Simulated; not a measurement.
input.yaml

```yaml
crystal:
  lattice:
    - [4.8565720484, 0.0, 0.0]
    - [0.0, 4.8565720484, 0.0]
    - [0.0, 0.0, 4.8565720484]
  atoms:
    - { symbol: Cs, position: [0.0, 0.0, 0.0] }
basis:
  ecutwfc: 420
kpoints:
  mp_grid: { grid: [8, 8, 8] }
hamiltonian:
  xc: pbe
scf:
  occupations: { method: gaussian, width: 0.1 }
output:
  forces: true
  stress: true
  eigenvalues: true
relax:
  adjacent_minimum: "off"
  f_tol: 0.025
  max_steps: 70
  cell: { stress_tol: 0.12 }
```

Command:
```bash
dft run input.yaml --threads 2 --pin off --max-ram 5120MiB --backend cpu --events-out ev --progress --plain --runs-dir out
```

All numbers below come from an electronic-structure code, DFT PBE, scalar-relativistic, plane waves, PAW.

Part of what the program printed, abridged (iterations and final results):

```
SCF iter   1: F=—  HF=-5670.666392 eV  |F-HF|=—  |Δ(HF+E_count)|=         —  Δρ=4.48e-4  dr2=3.01e-4  ethr=1.77e-3  ⟨swp⟩=6.2  Hψ=2580  notcnv=0
SCF iter   2: F=—  HF=-5670.667195 eV  |F-HF|=—  |Δ(HF+E_count)|=   8.03e-4  Δρ=2.21e-4  dr2=6.73e-5  ethr=3.34e-6  ⟨swp⟩=2.3  Hψ=756  notcnv=0
SCF iter   3: F=—  HF=-5670.667418 eV  |F-HF|=—  |Δ(HF+E_count)|=   2.23e-4  Δρ=3.66e-5  dr2=1.98e-6  ethr=7.48e-7  ⟨swp⟩=2.2  Hψ=453  notcnv=0
SCF iter   4: F=-5670.667425 eV  HF=-5670.667425 eV  |F-HF|=7.95e-8  |Δ(HF+E_count)|=   7.32e-6  Δρ=6.27e-6  dr2=2.96e-8  ethr=2.20e-8  ⟨swp⟩=2.1  Hψ=462  notcnv=0
SCF iter   5: F=-5670.667425 eV  HF=-5670.667425 eV  |F-HF|=9.00e-11  |Δ(HF+E_count)|=   9.27e-8  Δρ=4.87e-7  dr2=4.11e-10  ethr=3.29e-10  ⟨swp⟩=2.1  Hψ=468  notcnv=0
SCF iter   6: F=-5670.667425 eV  HF=-5670.667425 eV  |F-HF|=2.18e-11  |Δ(HF+E_count)|=  3.17e-10  Δρ=1.49e-7  dr2=3.66e-11  ethr=4.57e-12  ⟨swp⟩=2.7  Hψ=1131  notcnv=0
SCF 1 converged in 6 iterations: F = -5670.667425 eV  dr2 = 3.66e-11
relax step   1: F+E_penalty+E_count = -5670.66742531 eV  Δ(F+E_penalty+E_count) = +0.000e0 eV  max|allowed force component| = 0.000e0 eV/Å  Δτ_max = 0.0000 Å  P = +0.217 GPa  Ω = 114.549 Å³  (6 SCF iters, dr2 threshold 1.00e-7 eV, accepted)
Crystal: 1 atom, lattice volume = 115.564 Å³
Basis set: ecut = 420 eV, 2301 PW (Γ), exchange–correlation on 72×72×72 points (8 copies of the dense FFT grid, shifted against one another)
Initial density: handed on by an earlier stage of this run
Initial wavefunctions: those handed on with the density
SCF iter   1: F=—  HF=-5670.668736 eV  |F-HF|=—  |Δ(HF+E_count)|=         —  Δρ=2.82e-5  dr2=3.64e-6  ethr=8.11e-8  ⟨swp⟩=3.0  Hψ=3091  notcnv=0
SCF iter   2: F=—  HF=-5670.668734 eV  |F-HF|=—  |Δ(HF+E_count)|=   1.97e-6  Δρ=1.10e-5  dr2=4.86e-7  ethr=4.05e-8  ⟨swp⟩=2.0  Hψ=440  notcnv=0
SCF iter   3: F=-5670.668735 eV  HF=-5670.668735 eV  |F-HF|=2.60e-8  |Δ(HF+E_count)|=   4.00e-7  Δρ=2.49e-6  dr2=2.07e-8  ethr=1.11e-9  ⟨swp⟩=6.1  Hψ=1768  notcnv=0
SCF 2 converged in 3 iterations: F = -5670.668735 eV  dr2 = 2.07e-8
relax step   2: F+E_penalty+E_count = -5670.66873454 eV  Δ(F+E_penalty+E_count) = -1.309e-3 eV  max|allowed force component| = 0.000e0 eV/Å  Δτ_max = 0.0000 Å  P = +0.196 GPa  Ω = 115.564 Å³  energy of the carried Pulay correction = -7.710e-7 eV  (3 SCF iters, dr2 threshold 1.00e-7 eV, accepted)
Crystal: 1 atom, lattice volume = 126.356 Å³
Basis set: ecut = 420 eV, 2517 PW (Γ), exchange–correlation on 72×72×72 points (8 copies of the dense FFT grid, shifted against one another)
SCF iter   1: F=—  HF=-5670.675674 eV  |F-HF|=—  |Δ(HF+E_count)|=         —  Δρ=2.52e-4  dr2=3.33e-4  ethr=2.59e-6  ⟨swp⟩=2.7  Hψ=3284  notcnv=0
SCF iter   2: F=—  HF=-5670.675662 eV  |F-HF|=—  |Δ(HF+E_count)|=   1.14e-5  Δρ=9.83e-5  dr2=4.62e-5  ethr=2.59e-6  ⟨swp⟩=2.3  Hψ=473  notcnv=0
SCF iter   3: F=—  HF=-5670.675688 eV  |F-HF|=—  |Δ(HF+E_count)|=   2.57e-5  Δρ=2.25e-5  dr2=1.81e-6  ethr=5.13e-7  ⟨swp⟩=1.8  Hψ=409  notcnv=0
SCF iter   4: F=-5670.675690 eV  HF=-5670.675690 eV  |F-HF|=1.01e-8  |Δ(HF+E_count)|=   1.82e-6  Δρ=2.74e-6  dr2=1.04e-8  ethr=1.07e-9  ⟨swp⟩=4.4  Hψ=1885  notcnv=0
SCF 3 converged in 4 iterations: F = -5670.675690 eV  dr2 = 1.04e-8
relax step   3: F+E_penalty+E_count = -5670.67568968 eV  Δ(F+E_penalty+E_count) = -6.955e-3 eV  max|allowed force component| = 0.000e0 eV/Å  Δτ_max = 0.0000 Å  P = +0.022 GPa  Ω = 126.356 Å³  energy of the carried Pulay correction = -8.560e-6 eV  (4 SCF iters, dr2 threshold 9.65e-8 eV, accepted)
Initial wavefunctions: pseudopotential atomic-orbital guess (no wavefunctions were taken with the density)
SCF iter   1: F=—  HF=-5670.675711 eV  |F-HF|=—  |Δ(HF+E_count)|=         —  Δρ=8.28e-6  dr2=1.81e-8  ethr=2.00e-8  ⟨swp⟩=4.0  Hψ=3731  notcnv=0
SCF iter   2: F=—  HF=-5670.675712 eV  |F-HF|=—  |Δ(HF+E_count)|=   7.82e-7  Δρ=4.16e-6  dr2=5.41e-9  ethr=2.01e-10  ⟨swp⟩=2.3  Hψ=434  notcnv=0
SCF iter   3: F=-5670.675712 eV  HF=-5670.675712 eV  |F-HF|=1.37e-10  |Δ(HF+E_count)|=   1.27e-7  Δρ=1.44e-7  dr2=3.24e-11  ethr=1.00e-12  ⟨swp⟩=4.9  Hψ=1648  notcnv=0
SCF 4 converged in 3 iterations: F = -5670.675712 eV  dr2 = 3.24e-11
SCF converged after 3 iterations
Free energy (F): -5670.675712 eV
Harris-Foulkes:  -5670.675712 eV  (|F-HF|=1.37e-10)
Internal energy: -5670.670727 eV  (E = F + TS)
E sigma→0 (E₀):  -5670.673219 eV
Entropy (-TS):   -0.004986 eV (-4.986 meV/atom)
Fermi energy:    1.856401 eV
--- Per-component energies (eV) ---
  E_band       = -96.888992
  E_kinetic    = 140.598985
  E_local      = -421.960185  (includes V_loc(G=0)·N_el)
  E_nonlocal   = 30.235524
  E_hartree    = 149.725831
  E_xc         = -172.758726
  E_vxc        = -124.384029  (∫ρ·V_xc dr)
  E_paw        = -5066.765767  (= ΣΔE_a)
  E_vpaw       = -20.830859  (= ΣTr[D̂ρ^β])
  E_aug_tail   = -0.000001  (compensation charges beyond the density's cutoff)
  E_ewald      = -329.746387
  E_smearing   = -0.004986  (= −TS)
--- Forces (eV/Å), atoms counted from 1 ---
  atom   1  Cs     0.00000000     0.00000000     0.00000000
--- Stress (GPa, compression-positive) ---
        0.022544       0.000000       0.000000
        0.000000       0.022544       0.000000
        0.000000       0.000000       0.022544
  P = ⅓ Tr σ = 0.0225 GPa (0.225 kbar)
--- Band table (eV; the first three rows and the last of 35) ---
  k-point 0: bands = ["-22.1785", "-8.9127", "-8.9127", "-8.9127", "0.2849", "3.2207", "3.2207", "6.0989", "6.0989"]
  k-point 1: bands = ["-22.1776", "-8.9368", "-8.9107", "-8.9107", "0.4092", "3.2504", "3.2708", "5.6728", "5.6728"]
  k-point 2: bands = ["-22.1753", "-8.9940", "-8.9058", "-8.9058", "0.7573", "3.1598", "3.4040", "5.1643", "5.1643"]
  k-point 34: bands = ["-22.1596", "-9.0329", "-9.0329", "-9.0329", "2.9578", "2.9578", "2.9578", "4.7936", "5.6383"]
--- Relaxed structure (3 steps of the walk, 3 accepted, 1 SCFs on fresh bases) ---
  F+E_penalty+E_count = -5670.67571225 eV   max|allowed force component| = 0.000e0 eV/Å   (the final SCF, on the basis selected at the relaxed cell)
  cell:  # Å, volume = 126.3557 Å³
    - [5.01801146, 0.0, 0.0]
    - [0.0, 5.01801146, 0.0]
    - [0.0, 0.0, 5.01801146]
  atoms:
    - { symbol: Cs, position: [0.0, 0.0, 0.0] }
```

The relaxation met its thresholds.

Time: 6.4 s on 2 threads of Arm Neoverse V1, on a shared host, peak memory 0.37 GiB.